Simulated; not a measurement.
An 8-atom cell of CsAgCl2 started from a crystallographic database, relaxed with r2SCAN. Around Cs lie 8 Cl at 3.50–3.69 Å; around Ag lie 5 Cl at 2.53–2.86 Å; around Cl lie 4 Ag at 2.63–2.86 Å and 2 Cs at 3.50 Å; around Cl lie 1 Ag at 2.53 Å and 6 Cs at 3.60–3.69 Å.

Space group Cmcm (No. 63). a = 4.417 Å, b = 19.283 Å, c = 5.650 Å, α = 90.00°, β = 90.00°, γ = 90.00°
```json
{"atom": "Cs", "site": "4c", "symmetry": "m2m", "x": "0.0000", "y": "0.5842", "z": "0.2500"}
{"atom": "Ag", "site": "4c", "symmetry": "m2m", "x": "0.0000", "y": "0.7994", "z": "0.2500"}
{"atom": "Cl", "site": "4c", "symmetry": "m2m", "x": "0.5000", "y": "0.7249", "z": "0.2500"}
{"atom": "Cl", "site": "4c", "symmetry": "m2m", "x": "0.0000", "y": "0.9308", "z": "0.2500"}
```

4 runs of a plane-wave code on this cell differ in the functional (and in the settings that go with it). Levels are in eV from each run's valence top; v1 is the last filled band, c1 the first empty one.

Run A, mean stress +0.6 GPa (compression positive):
```
point     v2     v1    c1    c2
    Γ  -0.48  -0.41  4.49  5.85
    Y  -0.72  -0.44  5.03  5.98
   C₀  -1.12  -1.03  6.72  6.89
```

Run B, mean stress 0.0 GPa (compression positive):
```
point     v2     v1    c1    c2
    Γ  -0.47  -0.39  2.85  4.08
    Y  -0.66  -0.40  3.32  4.22
   C₀  -1.01  -0.95  4.92  5.06
```

Run C, mean stress +0.7 GPa (compression positive):
```
point     v2     v1    c1    c2
    Γ  -0.48  -0.41  3.77  5.11
    Y  -0.71  -0.43  4.30  5.24
   C₀  -1.10  -1.02  5.97  6.13
```

Run D, mean stress +1.0 GPa (compression positive):
```
point     v2     v1    c1    c2
    Γ  -0.47  -0.38  2.32  3.56
    Y  -0.67  -0.40  2.81  3.69
   C₀  -1.01  -0.96  4.36  4.47
```

Problem. Match the runs to PBE, r2SCAN, HSE06, PBE0.

Solution. A is PBE0, B is r2SCAN, C is HSE06, D is PBE. In order of the gap: PBE 2.32, r2SCAN 2.85, HSE06 3.77, PBE0 4.49 eV. The stress vanishes for r2SCAN, which relaxed the cell.

No spin polarisation and no zero-point or thermal motion.

Spin-orbit coupling is left out.

The stress of a hybrid is loosely converged in these runs.

The meshes of the hybrids are coarse, so their gaps aren't converged to the digits shown.

Wall-clock times with 8 atoms in the input: PBE band structure, 21 s on 2 threads; r2SCAN single point, 24 s on 2 threads; PBE relaxation, 54 s on 2 threads; PBE0 single point, 1.8 min on one NVIDIA H100 GPU, with 2 threads; r2SCAN relaxation, 1.9 min on 2 threads; HSE06 single point, 2.8 min on one NVIDIA H100 GPU, with 2 threads. They ran on 2 threads of AMD EPYC 7R13 (Zen 3), plus one NVIDIA H100 GPU for 2 of the runs. Each time covers all that its run computed. The hosts were shared with other jobs. The program was a development build.
